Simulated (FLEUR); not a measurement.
# HgSe (F-43m) in FLEUR: a series of runs

One crystal, HgSe, is run at these levels: LDA (Wigner correlation); tasks: band structure, equation of state.

All numbers are computed with FLEUR MaX-R8.1 (patched build s14); they aren't measurements. Logs are shortened: lines on timing, memory, paths and dates and some standing lists are left out, and cuts for length are marked.

## (1) The crystal as given

It takes space group F-43m (No. 216, cubic). The conventional cell has a = 6.078 Å, b = 6.078 Å, c = 6.078 Å, α = 90.00°, β = 90.00°, γ = 90.00°. Around Hg (site symmetry -43m) lie 4 Se at 2.63 Å. Se (site symmetry -43m) has 4 Hg at 2.63 Å as nearest neighbours.

## (2) Band structure, LDA (Wigner correlation)

inp.xml reads:

```xml
<?xml version="1.0" encoding="UTF-8" standalone="no"?>
<fleurInput fleurInputVersion="0.39">
   <comment>
      HgSe                                                                                                
   </comment>
   <calculationSetup>
      <cutoffs Kmax="3.8" Gmax="11.8" GmaxXC="11.8" numbands="0"/>
      <scfLoop itmax="60" minDistance="0.00001" maxIterBroyd="15" imix="Anderson" alpha="0.05" precondParam="0.0" spinf="2.0"/>
      <coreElectrons ctail="T" frcor="F" kcrel="0" coretail_lmax="0"/>
      <xcFunctional name="wign" relativisticCorrections="F"/>
      <magnetism jspins="1"/>
      <soc l_soc="F" theta="0.0" phi="0.0" spav="F"/>
      <expertModes spex="0" secvar="F"/>
      <geometryOptimization l_f="F" forcealpha="1.0" forcemix="BFGS" epsdisp="0.00001" epsforce="0.00001"/>
      <ldaU l_linMix="F" mixParam="0.05" spinf="1.0"/>
   </calculationSetup>
   <cell>
      <bzIntegration valenceElectrons="36.0" mode="hist" fermiSmearingEnergy="0.00183747">
         <kPointListSelection listName="default-1"/>
         <!-- k-points included here -->
         <xi:include xmlns:xi="http://www.w3.org/2001/XInclude" href="kpts.xml"> </xi:include>
      </bzIntegration>
      <!-- symmetry operations included here -->
[... 29 lines left out ...]
            <valenceConfig>(3d3/2) (3d5/2) (4s1/2) (4p1/2) (4p3/2)</valenceConfig>
            <stateOccupation state="(4p1/2)" spinUp="0.666667" spinDown="0.666667"/>
            <stateOccupation state="(4p3/2)" spinUp="1.333333" spinDown="1.333333"/>
         </electronConfig>
         <energyParameters s="4" p="4" d="4" f="4"/>
         <lo type="SCLO" l="2" n="3" eDeriv="0"/>
         <lo type="SCLO" l="0" n="4" eDeriv="2"/>
         <lo type="SCLO" l="1" n="4" eDeriv="2"/>
         <lo type="SCLO" l="3" n="4" eDeriv="2"/>
      </species>
   </atomSpecies>
   <atomGroups>
      <atomGroup species="Mercury (Hg)">
         <relPos label="                   1">.0000000000 .0000000000 .0000000000</relPos>
         <force calculate="T" relaxXYZ="TTT"/>
      </atomGroup>
      <atomGroup species="Selenium (Se)">
         <relPos label="                   2">-1.000/4.000 -1.000/4.000 -1.000/4.000</relPos>
         <force calculate="T" relaxXYZ="TTT"/>
      </atomGroup>
   </atomGroups>
   <output dos="F" band="F" slice="F">
      <checks vchk="F" cdinf="F"/>
      <bandDOS minEnergy="-.5*Htr" maxEnergy="0.5*Htr" sigma="0.015" storeEVData="T"/>
      <vacuumDOS vacdos="F" integ="F" star="F" nstars="0" locx1="0.0" locy1="0.0" locx2="0.0" locy2="0.0" nstm="0" tworkf="0.0"/>
      <unfoldingBand unfoldBand="F" supercellX="1" supercellY="1" supercellZ="1"/>
      <plotting iplot="0" polar="F">
         <plot TwoD="T" vec1="  1.0  0.0  0.0" vec2="  0.0  1.0  0.0" vec3="  0.0  0.0  1.0" zero="  0.0  0.0  0.0" file="plot"/>
      </plotting>
      <chargeDensitySlicing numkpt="0" minEigenval="0.0" maxEigenval="0.0" nnne="0" pallst="F"/>
      <specialOutput eonly="F"/>
      <magneticCircularDichroism mcd="F" energyLo="-10.0" energyUp="0.0"/>
   </output>
  <!-- We include the file relax.xml here to enable relaxations (see documentation) -->
  <xi:include xmlns:xi="http://www.w3.org/2001/XInclude" href="relax.xml"> <xi:fallback/> </xi:include>
</fleurInput>
```

crystal.txt reads:

```
HgSe
&input cartesian=F /
0.0000000000  3.0390000000  3.0390000000
3.0390000000  0.0000000000  3.0390000000
3.0390000000  3.0390000000  0.0000000000
1.8897261246
1.0 1.0 1.0

2
80 0.0000000000  0.0000000000  0.0000000000
34 0.7500000000  0.7500000000  0.7500000000

&kpt div1=8 div2=8 div3=8 gamma=T /
```

inp.xml (bands) reads:

```
<?xml version="1.0" encoding="UTF-8" standalone="no"?>
<fleurInput fleurInputVersion="0.39">
   <comment>
      HgSe                                                                                                
   </comment>
   <calculationSetup>
      <cutoffs Kmax="3.8" Gmax="11.8" GmaxXC="11.8" numbands="0"/>
      <scfLoop itmax="60" minDistance="0.00001" maxIterBroyd="15" imix="Anderson" alpha="0.05" precondParam="0.0" spinf="2.0"/>
      <coreElectrons ctail="T" frcor="F" kcrel="0" coretail_lmax="0"/>
      <xcFunctional name="wign" relativisticCorrections="F"/>
      <magnetism jspins="1"/>
      <soc l_soc="F" theta="0.0" phi="0.0" spav="F"/>
      <expertModes spex="0" secvar="F"/>
      <geometryOptimization l_f="F" forcealpha="1.0" forcemix="BFGS" epsdisp="0.00001" epsforce="0.00001"/>
      <ldaU l_linMix="F" mixParam="0.05" spinf="1.0"/>
   </calculationSetup>
   <cell>
      <bzIntegration valenceElectrons="36.0" mode="hist" fermiSmearingEnergy="0.00183747">
         <kPointListSelection listName="path-1"/>
         <!-- k-points included here -->
         <xi:include xmlns:xi="http://www.w3.org/2001/XInclude" href="kpts.xml"> </xi:include>
      </bzIntegration>
[... 30 lines left out ...]
            <valenceConfig>(3d3/2) (3d5/2) (4s1/2) (4p1/2) (4p3/2)</valenceConfig>
            <stateOccupation state="(4p1/2)" spinUp="0.666667" spinDown="0.666667"/>
            <stateOccupation state="(4p3/2)" spinUp="1.333333" spinDown="1.333333"/>
         </electronConfig>
         <energyParameters s="4" p="4" d="4" f="4"/>
         <lo type="SCLO" l="2" n="3" eDeriv="0"/>
         <lo type="SCLO" l="0" n="4" eDeriv="2"/>
         <lo type="SCLO" l="1" n="4" eDeriv="2"/>
         <lo type="SCLO" l="3" n="4" eDeriv="2"/>
      </species>
   </atomSpecies>
   <atomGroups>
      <atomGroup species="Mercury (Hg)">
         <relPos label="                   1">.0000000000 .0000000000 .0000000000</relPos>
         <force calculate="T" relaxXYZ="TTT"/>
      </atomGroup>
      <atomGroup species="Selenium (Se)">
         <relPos label="                   2">-1.000/4.000 -1.000/4.000 -1.000/4.000</relPos>
         <force calculate="T" relaxXYZ="TTT"/>
      </atomGroup>
   </atomGroups>
   <output dos="F" band="T" slice="F">
      <checks vchk="F" cdinf="F"/>
      <bandDOS minEnergy="-.5*Htr" maxEnergy="0.5*Htr" sigma="0.015" storeEVData="T"/>
      <vacuumDOS vacdos="F" integ="F" star="F" nstars="0" locx1="0.0" locy1="0.0" locx2="0.0" locy2="0.0" nstm="0" tworkf="0.0"/>
      <unfoldingBand unfoldBand="F" supercellX="1" supercellY="1" supercellZ="1"/>
      <plotting iplot="0" polar="F">
         <plot TwoD="T" vec1="  1.0  0.0  0.0" vec2="  0.0  1.0  0.0" vec3="  0.0  0.0  1.0" zero="  0.0  0.0  0.0" file="plot"/>
      </plotting>
      <chargeDensitySlicing numkpt="0" minEigenval="0.0" maxEigenval="0.0" nnne="0" pallst="F"/>
      <specialOutput eonly="F"/>
      <magneticCircularDichroism mcd="F" energyLo="-10.0" energyUp="0.0"/>
   </output>
  <!-- We include the file relax.xml here to enable relaxations (see documentation) -->
  <xi:include xmlns:xi="http://www.w3.org/2001/XInclude" href="relax.xml"> <xi:fallback/> </xi:include>
</fleurInput>
```

Potentials or basis: all-electron, FLAPW.

Launch:

```
$ inpgen -f crystal.txt -profile fastHighL
$ # inp.xml edited to the form shown
$ fleur
$ fleur   # second run, on inp.xml (bands)
```

Standard output:

```text
Welcome to FLEUR        (www.flapw.de)
      MaX-Release 8.1          (www.max-centre.eu)

 ========== k-point set info ==========
 Selected k-point list: default-1
 k-point list type: mesh
 8 x 8 x 8
 Number of k points: 29

 ------------Calculation Setup---------------------------
 Number of OMP-threads    :            1
 Number of basis functions:          433
 Approximate size of matrices (H+S) per k-point:         0.006 GB
 --------------------------------------------------------
 Iteration:     1   Distance:       8.94431072 me/bohr^3
 Iteration:     2   Distance:       8.22656565 me/bohr^3
 Iteration:     3   Distance:       4.56132097 me/bohr^3
 Iteration:     4   Distance:       1.22490816 me/bohr^3
 Iteration:     5   Distance:       0.93304569 me/bohr^3
 Iteration:     6   Distance:       0.12776982 me/bohr^3
 Iteration:     7   Distance:       0.06938089 me/bohr^3
 Iteration:     8   Distance:       0.04429441 me/bohr^3
 Iteration:     9   Distance:       0.00478209 me/bohr^3
 Iteration:    10   Distance:       0.00413720 me/bohr^3
 Iteration:    11   Distance:       0.00116701 me/bohr^3
 Iteration:    12   Distance:       0.00014243 me/bohr^3
 Iteration:    13   Distance:       0.00012132 me/bohr^3
 Iteration:    14   Distance:       0.00001059 me/bohr^3
 Iteration:    15   Distance:       0.00000086 me/bohr^3

 ********************************************************************
 Run finished successfully
 Stop message:
   all done
 ********************************************************************
```

output (bands):

```text
Welcome to FLEUR        (www.flapw.de)
      MaX-Release 8.1          (www.max-centre.eu)

 ========== k-point set info ==========
 Selected k-point list: path-1
 k-point list type: path
 Number of k points: 60

 ------------Calculation Setup---------------------------
 Number of OMP-threads    :            1
 Number of basis functions:          433
 Approximate size of matrices (H+S) per k-point:         0.006 GB
 --------------------------------------------------------
 Fermi energy correction for metals:
 Fermi energy in bands.* files may not be consistent with last density.
 Please correct it manually (e.g. in band.gnu file).

 Note: Band structure data (together with different weights) is also stored in the banddos.hdf file.
       A convenient way of extracting and plotting the data from that file is by making use of the

 ********************************************************************
 Run finished successfully
 Stop message:
   Charge density postprocessing done.
 ********************************************************************
```

out.xml (last iteration):

```text
<iteration numberForCurrentRun="   15" overallNumber="   15">
         <energyParameters units="Htr">
            <atomicEP atomType="1" spin="1" branch="6s" branchLowest="-4.02" branchHighest="1.58" value="-0.0733818414"/>
            <atomicEP atomType="1" spin="1" branch="6p" branchLowest="-2.09" branchHighest="2.68" value="0.1030632182"/>
            <atomicEP atomType="1" spin="1" branch="5d" branchLowest="-12.45" branchHighest="0.21" value="-0.0461962874"/>
            <atomicEP atomType="1" spin="1" branch="5f" branchLowest="-3.20" branchHighest="2.54" value="0.4005833098"/>
            <loAtomicEP atomType="1" spin="1" branch="5s" branchLowest="-27.82" branchHighest="-4.02" value="-4.0232409734"/>
            <loAtomicEP atomType="1" spin="1" branch="5p" branchLowest="-20.78" branchHighest="-2.09" value="-2.1462193972"/>
            <loAtomicEP atomType="1" spin="1" branch="5p" branchLowest="-20.78" branchHighest="-2.09" value="-2.1462193972"/>
            <loAtomicEP atomType="1" spin="1" branch="5d" branchLowest="-12.45" branchHighest="0.21" value="-0.0708422848"/>
            <loAtomicEP atomType="1" spin="1" branch="5f" branchLowest="-3.20" branchHighest="2.54" value="0.4005717372"/>
            <atomicEP atomType="2" spin="1" branch="4s" branchLowest="-7.40" branchHighest="0.27" value="-0.3033050235"/>
            <atomicEP atomType="2" spin="1" branch="4p" branchLowest="-5.20" branchHighest="0.96" value="0.0349301007"/>
            <atomicEP atomType="2" spin="1" branch="4d" branchLowest="-1.55" branchHighest="2.15" value="0.2993192433"/>
            <atomicEP atomType="2" spin="1" branch="4f" branchLowest="-9.99" branchHighest="3.08" value="0.4655393761"/>
            <loAtomicEP atomType="2" spin="1" branch="3d" branchLowest="-9.99" branchHighest="-1.55" value="-1.5549204992"/>
            <loAtomicEP atomType="2" spin="1" branch="4s" branchLowest="-7.40" branchHighest="0.27" value="-0.3033050235"/>
            <loAtomicEP atomType="2" spin="1" branch="4p" branchLowest="-5.20" branchHighest="0.96" value="0.0319139071"/>
            <loAtomicEP atomType="2" spin="1" branch="4f" branchLowest="-9.99" branchHighest="3.08" value="0.4655380066"/>
         </energyParameters>
         <eigenvalues>
            <eigenvaluesAt spin="1" ikpt="1" k_x="0.00000000" k_y="0.00000000" k_z="0.00000000">
                      -4.0232015161       -2.1223094925       -2.1223094925       -2.1223094925       -1.5547791030
                      -1.5547791030       -1.5547791030       -1.5546197562       -1.5546197562       -0.3155842446
                      -0.0782542719       -0.0782542719       -0.0782542719       -0.0495352491       -0.0495352491
                       0.1384784240        0.1835698691        0.1835698691        0.1835698691        0.3779577752
                       0.3779577752        0.3779577752        0.4794122425        0.5979106095        0.5979106095
                       0.6053145660        0.6053145660        0.6053145660
            </eigenvaluesAt>
            <eigenvaluesAt spin="1" ikpt="2" k_x="0.00000000" k_y="0.00000000" k_z="0.12500000">
                      -4.0232008811       -2.1223082314       -2.1223058835       -2.1223058835       -1.5547754741
[... 31 lines left out ...]
            <spinDependentCharge spin="1" total="36.0000000" interstitial="4.2346788" mtSpheres="31.7653212"/>
            <totalCharge value="36.0000000000"/>
         </valenceDensity>
         <coreStates atomType="     1" atomicNumber=" 80" spin="1" kinEnergy="  22407.8241268259" eigValSum=" -12088.7682259428" lostElectrons=" 0.000235">
            <state n="1" l="0" j="0.5" energy="-3049.2025246200" weight="1.0000000000"/>
            <state n="2" l="0" j="0.5" energy="-539.7486171198" weight="1.0000000000"/>
            <state n="2" l="1" j="0.5" energy="-517.9243334105" weight="1.0000000000"/>
            <state n="2" l="1" j="1.5" energy="-446.4103946278" weight="2.0000000000"/>
            <state n="3" l="0" j="0.5" energy="-127.8075223128" weight="1.0000000000"/>
            <state n="3" l="1" j="0.5" energy="-117.9721147378" weight="1.0000000000"/>
[... 8 lines left out ...]
            <state n="4" l="3" j="2.5" energy="-3.2925984169" weight="3.0000000000"/>
            <state n="4" l="3" j="3.5" energy="-3.1384024343" weight="4.0000000000"/>
         </coreStates>
         <coreStates atomType="     2" atomicNumber=" 34" spin="1" kinEnergy="   2274.9504931569" eigValSum="  -1388.3753572569" lostElectrons=" 0.000117">
            <state n="1" l="0" j="0.5" energy="-458.1733508656" weight="1.0000000000"/>
            <state n="2" l="0" j="0.5" energy="-58.5264779379" weight="1.0000000000"/>
            <state n="2" l="1" j="0.5" energy="-52.5120493064" weight="1.0000000000"/>
            <state n="2" l="1" j="1.5" energy="-50.9807982694" weight="2.0000000000"/>
            <state n="3" l="0" j="0.5" energy="-7.4036640242" weight="1.0000000000"/>
            <state n="3" l="1" j="0.5" energy="-5.3475212457" weight="1.0000000000"/>
            <state n="3" l="1" j="1.5" energy="-5.1315093550" weight="2.0000000000"/>
         </coreStates>
         <allElectronCharges>
            <spinDependentCharge spin="1" total="114.0000000" interstitial="4.2350286" mtSpheres="109.7649714"/>
            <totalCharge value="113.9999999998"/>
         </allElectronCharges>
         <totalEnergy                                    value="   -22072.8401702917" units="Htr">
            <sumOfEigenvalues                            value="   -13514.1412787413">
               <coreElectrons value="-13477.1435831997"/>
               <valenceElectrons value="-36.9976955416"/>
            </sumOfEigenvalues>
            <densityCoulombPotentialIntegral value="-38079.3731224949"/>
            <densityEffectivePotentialIntegral value="-38667.1425400086"/>
            <chargeDenXCDenIntegral value="-442.2987328637"/>
            <FockExchangeEnergyValence value="0.0000000000"/>
            <FockExchangeEnergyCore value="0.0000000000"/>
            <atomTypeDependentContributions atomType="1">
               <electronNucleiInteractionDifferentMTs value="24760.8290086820"/>
               <MadelungTerm value="-45.6536577097"/>
            </atomTypeDependentContributions>
            <atomTypeDependentContributions atomType="2">
               <electronNucleiInteractionDifferentMTs value="2921.1980622118"/>
               <MadelungTerm value="-16.1754088443"/>
            </atomTypeDependentContributions>
            <tkbTimesEntropy value="0.0000217066"/>
            <freeEnergy value="-22072.8401919983"/>
            <extrapolationTo0K value="-22072.8401811450"/>
         </totalEnergy>
         <densityConvergence units="me/bohr^3">
            <chargeDensity spin="1" distance="0.0000008580"/>
         </densityConvergence>
      </iteration>
```

Run time: 97 s. Hardware: 1 thread of AMD EPYC, shared host; peak memory 0.05 GiB.

Results:

| Item | Value |
| --- | --- |
| Free energy | -600632.5800 eV |
| Band gap along the path | none (metal or under the smearing width) |
| Valence electrons inside the program's atomic spheres | Hg 17.60; Se 14.16 (radii Hg 2.3, Se 2.3 bohr) |

Levels at the corners of the path, in eV from the Fermi level:
| point | band 15 | band 16 | band 17 | band 18 | band 19 | band 20 | band 21 | band 22 |
| --- | --- | --- | --- | --- | --- | --- | --- | --- |
| Γ | -6.40 | -1.28 | -0.05 | -0.05 | -0.05 | 5.24 | 5.24 | 5.24 |
| X | -6.05 | -5.23 | -2.44 | -2.44 | 2.56 | 2.62 | 8.03 | 9.57 |
| W | -5.78 | -5.47 | -2.93 | -2.55 | 3.46 | 4.81 | 5.75 | 7.06 |
| K | -5.88 | -5.42 | -3.06 | -2.00 | 2.68 | 4.19 | 7.54 | 7.98 |
| Γ | -6.40 | -1.28 | -0.05 | -0.05 | -0.05 | 5.24 | 5.24 | 5.24 |
| L | -6.08 | -5.74 | -1.06 | -1.06 | 0.81 | 6.01 | 6.01 | 6.61 |
| U | -5.88 | -5.42 | -3.06 | -2.00 | 2.68 | 4.19 | 7.54 | 7.98 |
| W | -5.78 | -5.47 | -2.93 | -2.55 | 3.46 | 4.81 | 5.75 | 7.06 |
| L | -6.08 | -5.74 | -1.06 | -1.06 | 0.81 | 6.01 | 6.01 | 6.61 |
| K | -5.88 | -5.42 | -3.06 | -2.00 | 2.68 | 4.19 | 7.54 | 7.98 |
| U | -5.88 | -5.42 | -3.06 | -2.00 | 2.68 | 4.19 | 7.54 | 7.98 |
| X | -6.05 | -5.23 | -2.44 | -2.44 | 2.56 | 2.62 | 8.03 | 9.57 |

Core levels (eV from the Fermi level):
| atom | levels |
| --- | --- |
| 1 Hg | 1s1/2 -82978.1, 2s1/2 -14692.4, 2p1/2 -14098.5, 2p3/2 -12152.5, 3s1/2 -3482.9, 3p1/2 -3215.2, 3p3/2 -2784.3, 4s1/2 -762.1, 3d3/2 -2340.4, 3d5/2 -2248.1, 4p1/2 -647.5, 4p3/2 -543.2, 4d3/2 -355.7, 4d5/2 -336.2, 4f5/2 -94.6, 4f7/2 -90.4 |
| 2 Se | 1s1/2 -12472.6, 2s1/2 -1597.6, 2p1/2 -1434.0, 2p3/2 -1392.3, 3s1/2 -206.5, 3p1/2 -150.6, 3p3/2 -144.7 |

Caveat: spin-orbit coupling is left out, which moves the levels of the heavy elements.

[end of part 1 of 2]
